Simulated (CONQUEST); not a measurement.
# GaP (P1) in CONQUEST: convergence with scf tolerance

Aim: find how far scf tolerance must go before the results for GaP settle, at PBEsol. This setting moves, with any that are tied to it; all else stays.

All numbers are computed with CONQUEST 1.3; they aren't measurements. Logs are shortened: lines on timing, memory, paths and dates and some standing lists are left out, and cuts for length are marked.

### Step 1. The cell of the first run

The typed cell holds 8 atoms: a = 3.842 Å, b = 6.333 Å, c = 6.654 Å, α = 90.00°, β = 90.00°, γ = 90.00°.

The cell comes from a database or a generator and needn't be the stable form of this composition.

The cell isn't the ideal one: atoms moved at random.

### Step 2. With scf tolerance 0.01

File Conquest_input:

```
IO.Title GaP
IO.Coordinates coords.dat
IO.FractionalAtomicCoords T
IO.Iprint 2
IO.Iprint_init 1
General.NumberOfSpecies 2
General.PseudopotentialType hamann
AtomMove.TypeOfRun static
AtomMove.FullStress T
Grid.GridCutoff 120
DM.SolutionMethod diagon
Diag.MPMesh T
Diag.GammaCentred T
Diag.MPMeshX 5
Diag.MPMeshY 3
Diag.MPMeshZ 3
Diag.kT 0.00183747
minE.SCTolerance 0.01
SC.MaxIters 100
IO.AtomChargeOutput T
%block ChemicalSpeciesLabel
1 69.720 Ga
2 30.970 P
%endblock
```

File coords.dat:

```
    7.2597965405     0.0000000000     0.0000000000
    0.0000000000    11.9675084254     0.0000000000
    0.0000000000     0.0000000000    12.5743364603
8
  0.0050715000   0.0124820000   0.6722655000 1 T T T
  0.5050715000   0.0124820000   0.1722655000 1 T T T
  0.4929550000   0.5020370000   0.8349370000 1 T T T
  0.9929550000   0.5020370000   0.3349370000 1 T T T
  0.0175910000   0.3690430000   0.6730010000 2 T T T
  0.5175910000   0.3690430000   0.1730010000 2 T T T
  0.0071960000   0.8707450000   0.3365920000 2 T T T
  0.5071960000   0.8707450000   0.8365920000 2 T T T
```

Potentials or basis: PseudoDojo NC PBEsol, DZP, grid cutoff 120 Ha.

Command:

```console
> OMP_NUM_THREADS=1 Conquest
```

Log:

```text
Simulation cell dimensions:     7.2598 a0 x    11.9675 a0 x    12.5743 a0

      Atomic coordinates (a0)
         Atom         X         Y         Z  Species
            1    0.0368    0.1494    8.4533        1
            2    3.6667    0.1494    2.1661        1
            3    3.5788    6.0081   10.4988        1
            4    7.2087    6.0081    4.2116        1
            5    0.1277    4.4165    8.4625        2
            6    3.7576    4.4165    2.1754        2
            7    0.0522   10.4206    4.2324        2
            8    3.6821   10.4206   10.5196        2

         Monkhorst-Pack mesh:   5 x   3 x   3 gamma-centred
        This calculation includes non-local pseudopotentials,
         with a maximum core radius of      7.96143864

    Job title: GaP
    Job to be run: static calculation

[... 5 lines left out ...]
      Using Fermi-Dirac smearing

    Integration grid size:     36 x   60 x   64

    Integration grid spacing:  0.202 a0 x 0.199 a0 x 0.196 a0

    Number of species:  2
    --------------------------------------------------------
    |   #  mass (au)  Charge (e)  SF Rad (a0)  NSF  Label  |
    --------------------------------------------------------
    |   1     69.720      13.000        8.268   18  Ga     |
    |   2     30.970       5.000        7.058   13  P      |
    --------------------------------------------------------
          SCF tolerance:                 0.01000000
          SCF iterations:               100

    LibXC version:  6. 2. 2
    Using the GGA functional Perdew, Burke & Ernzerhof SOL
    Using the GGA functional Perdew, Burke & Ernzerhof SOL

           radial cut-off to be used is taken to be max PAO cut-off radius for this species:    7.961439

           greatest ang. mom. for making density from PAOs:  2

           radial cut-off to be used is taken to be max PAO cut-off radius for this species:    6.725484

           greatest ang. mom. for making density from PAOs:  2
    Minimum blocs/proc is     2160. Maximum blocs/proc is     2160
    set_atom_dens: In set_atomic_density, electrons :      72.000000000000
 matrix_size & matrix_size_padH =          124         124

    Screened ion int: energy:    -264.848049676614 Ha

    new_SC_potl: Starting.  Tolerance:  0.10000E-01

    PulayMixSC: Starting Pulay mixing, A_up =  0.500 A_dn =  0.500
    PulayMixSC: Spin non-polarised calculation.
          Harris-Foulkes Energy            :      -333.180800762926197 Ha
          (TS=0 as O(N) or entropic contribution is negligible)
          DFT Total Energy                 :      -333.079899051823190 Ha
          Total number of electrons        :        71.999999999999275
    PulayMixSC: Pulay iteration     1 residual:              0.21525E-02
    PulayMixSC: reached SCF residual of  0.21525E-02 after      1 iterations
      | Number of electrons      =        72.000000
      |* band energy as 2Tr[K.H] =       -39.983088873931955 Ha
      |  screened ion-ion energy =      -264.848049676614210 Ha
      |  Ha correction           =        -0.139976764451767 Ha
      |  XC correction           =       -28.349662212380053 Ha
      |* Harris-Foulkes energy   =      -333.180800762926197 Ha
      |* DFT total energy        =      -333.079899051823190 Ha
      |  estimated accuracy      =        -0.100901711103006 Ha

    force: Forces on atoms (Ha/a0)
    force:  Atom   X              Y              Z
    force:     1   0.0010409052  -0.0423054302  -0.0048511672
    force:     2   0.0010409052  -0.0423054302  -0.0048511672
    force:     3   0.0369838698  -0.0072956221   0.0147199965
    force:     4   0.0369838698  -0.0072956221   0.0147199965
    force:     5  -0.0234822146   0.0251815723  -0.0107852840
    force:     6  -0.0234822146   0.0251815723  -0.0107852840
    force:     7   0.0018693734  -0.0047895500   0.0034876330
    force:     8   0.0018693734  -0.0047895500   0.0034876330

    force: Maximum force :        0.04230543(Ha/a0) on atom         2 in y direction
    force: Force Residual:        0.03461403 Ha/a0
    force: Total stress:         -0.15184544    -2.02190274    -1.99458392 GPa
                            -2.02190274    -4.74967895    -0.49880347
                            -1.99458392    -0.49880347     2.77322231
    force: Average pressure:      0.70943403 GPa

    force: Finished force
    get_E_and_F: Change in energy during last step of electronic optimisation: -0.33318E+03

    BIBLIOGRAPHY: Please consider citing the following references in the conquest.bib file

    CONQUEST:         Bowler2002pt, Miyazaki2004, Nakata2020
    Basis:            Bowler2019
    DM:               Bowler:2006xr
    Pseudopotentials: Hamann2013, Bowler2019
    XC references from LibXC:
```

It took 39 s on 1 thread of Intel Xeon Platinum 8375C at 2.90GHz (Ice Lake), shared host; peak memory 1.2 GiB.

What came out:

- Free energy: -9066.3115 eV
- Band gap on the k mesh: 1.54 eV
- Mulliken charges: Ga +0.88, +0.90; P -0.87, -0.90 e

### Step 3. With scf tolerance 0.001

Edit Conquest_input of step 2 so:

```diff
@@ -17,3 +17,3 @@
 Diag.kT 0.00183747
-minE.SCTolerance 0.01
+minE.SCTolerance 0.001
 SC.MaxIters 100
```

coords.dat is that of step 2.

Potentials or basis: PseudoDojo NC PBEsol, DZP, grid cutoff 120 Ha.

Command:

```console
> OMP_NUM_THREADS=1 Conquest
```

Run time: 43 s. Hardware: 1 thread of Intel Xeon Platinum 8375C at 2.90GHz (Ice Lake), shared host; peak memory 1.2 GiB.

Results:

```yaml
Free_energy: -9064.9644 eV
Band_gap_on_the_k_mesh: 1.03 eV
Mulliken_charges: Ga +0.55, +0.54; P -0.56, -0.53 e
```

### Step 4. With scf tolerance 0.0001

Edit Conquest_input of step 3 so:

```diff
@@ -17,3 +17,3 @@
 Diag.kT 0.00183747
-minE.SCTolerance 0.001
+minE.SCTolerance 0.0001
 SC.MaxIters 100
```

coords.dat is that of step 3.

Command:

```console
> OMP_NUM_THREADS=1 Conquest
```

It took 52 s on 1 thread of Intel Xeon Platinum 8375C at 2.90GHz (Ice Lake), shared host; peak memory 1.2 GiB.

The run converged. Its results:

```yaml
Free_energy: -9064.9056 eV
Pressure: 0.7 GPa
Largest_force: 1.512 eV/Å
Band_gap_on_the_k_mesh: 1.06 eV
Mulliken_charges: Ga +0.59; P -0.60, -0.58 e
```

### Step 5. With scf tolerance 1e-05

Edit Conquest_input of step 4 so:

```diff
@@ -17,3 +17,3 @@
 Diag.kT 0.00183747
-minE.SCTolerance 0.0001
+minE.SCTolerance 1e-05
 SC.MaxIters 100
```

coords.dat is that of step 4.

Command:

```console
> OMP_NUM_THREADS=1 Conquest
```

It took 61 s on 1 thread of Intel Xeon Platinum 8375C at 2.90GHz (Ice Lake), shared host; peak memory 1.2 GiB.

Results (log left out):

| Property | Result |
| --- | --- |
| Free energy | -9064.9053 eV |
| Pressure | 0.7 GPa |
| Largest force | 1.449 eV/Å |
| Band gap on the k mesh | 1.06 eV |
| Mulliken charges | Ga +0.59; P -0.59 e |

### Step 6. With scf tolerance 1e-06

Edit Conquest_input of step 5 so:

```diff
@@ -17,3 +17,3 @@
 Diag.kT 0.00183747
-minE.SCTolerance 1e-05
+minE.SCTolerance 1e-06
 SC.MaxIters 100
```

coords.dat is that of step 5.

Potentials or basis: PseudoDojo NC PBEsol, DZP, grid cutoff 120 Ha.

Command:

```console
> OMP_NUM_THREADS=1 Conquest
```

It took 68 s on 1 thread of Intel Xeon Platinum 8375C at 2.90GHz (Ice Lake), shared host; peak memory 1.2 GiB.

The run converged. Its results:

- Free energy: -9064.9053 eV
- Pressure: 0.8 GPa
- Largest force: 1.427 eV/Å
- Band gap on the k mesh: 1.06 eV
- Mulliken charges: Ga +0.59; P -0.59 e

### Step 7. With scf tolerance 1e-07

Edit Conquest_input of step 6 so:

```diff
@@ -17,3 +17,3 @@
 Diag.kT 0.00183747
-minE.SCTolerance 1e-06
+minE.SCTolerance 1e-07
 SC.MaxIters 100
```

coords.dat is that of step 6.

Command:

```console
> OMP_NUM_THREADS=1 Conquest
```

Wall time 73 s (1 thread of Intel Xeon Platinum 8375C at 2.90GHz (Ice Lake), shared host); peak memory 1.2 GiB.

It converged, with:

| Property | Result |
| --- | --- |
| Free energy | -9064.9053 eV |
| Pressure | 0.8 GPa |
| Largest force | 1.428 eV/Å |
| Band gap on the k mesh | 1.06 eV |
| Mulliken charges | Ga +0.59; P -0.59 e |

### Step 8. With scf tolerance 1e-08

Edit Conquest_input of step 7 so:

```diff
@@ -17,3 +17,3 @@
 Diag.kT 0.00183747
-minE.SCTolerance 1e-07
+minE.SCTolerance 1e-08
 SC.MaxIters 100
```

coords.dat is that of step 7.

Command:

```console
> OMP_NUM_THREADS=1 Conquest
```

Wall time 82 s (1 thread of Intel Xeon Platinum 8375C at 2.90GHz (Ice Lake), shared host); peak memory 1.2 GiB.

Results (log left out):

```
Free energy            : -9064.9053 eV
Pressure               : 0.8 GPa
Largest force          : 1.428 eV/Å
Band gap on the k mesh : 1.06 eV
Mulliken charges       : Ga +0.59; P -0.59 e
```

### Step 9. With scf tolerance 1e-09

Edit Conquest_input of step 8 so:

```diff
@@ -17,3 +17,3 @@
 Diag.kT 0.00183747
-minE.SCTolerance 1e-08
+minE.SCTolerance 1e-09
 SC.MaxIters 100
```

coords.dat is that of step 8.

Potentials or basis: PseudoDojo NC PBEsol, DZP, grid cutoff 120 Ha.

Command:

```console
> OMP_NUM_THREADS=1 Conquest
```

Wall time 92 s (1 thread of Intel Xeon Platinum 8375C at 2.90GHz (Ice Lake), shared host); peak memory 1.2 GiB.

It converged, with:

| Property | Result |
| --- | --- |
| Free energy | -9064.9053 eV |
| Pressure | 0.8 GPa |
| Largest force | 1.428 eV/Å |
| Band gap on the k mesh | 1.06 eV |
| Mulliken charges | Ga +0.59; P -0.59 e |

### Step 10. Result

| scf tolerance | energy less the tightest run, at zero smearing (meV/atom) | gap on the mesh (eV) | SCF cycles | CPU time (s) | peak memory (GiB) |
| --- | --- | --- | --- | --- | --- |
| 0.01 | -175.77 | 1.540 | 1 | 39 | 1.2 |
| 0.001 | -7.39 | 1.027 | 2 | 43 | 1.2 |
| 0.0001 | -0.04 | 1.057 | 4 | 52 | 1.2 |
| 1e-05 | 0.00 | 1.062 | 6 | 61 | 1.2 |
| 1e-06 | 0.00 | 1.062 | 8 | 68 | 1.2 |
| 1e-07 | 0.00 | 1.062 | 9 | 73 | 1.2 |
| 1e-08 | 0.00 | 1.062 | 11 | 82 | 1.2 |
| 1e-09 | 0.00 | 1.062 | 14 | 92 | 1.2 |

Against the tightest run, the energy stays within 1 meV/atom from 0.0001 on; the gap on the mesh stays within 0.01 eV from 0.0001 on. The tightest run that finished is the yardstick and may itself not be fully converged.

Caveats: an odd mesh through Γ misses points on the zone boundary, where band edges often lie; the basis of atomic orbitals isn't converged, which shifts pressures, moduli and gaps.
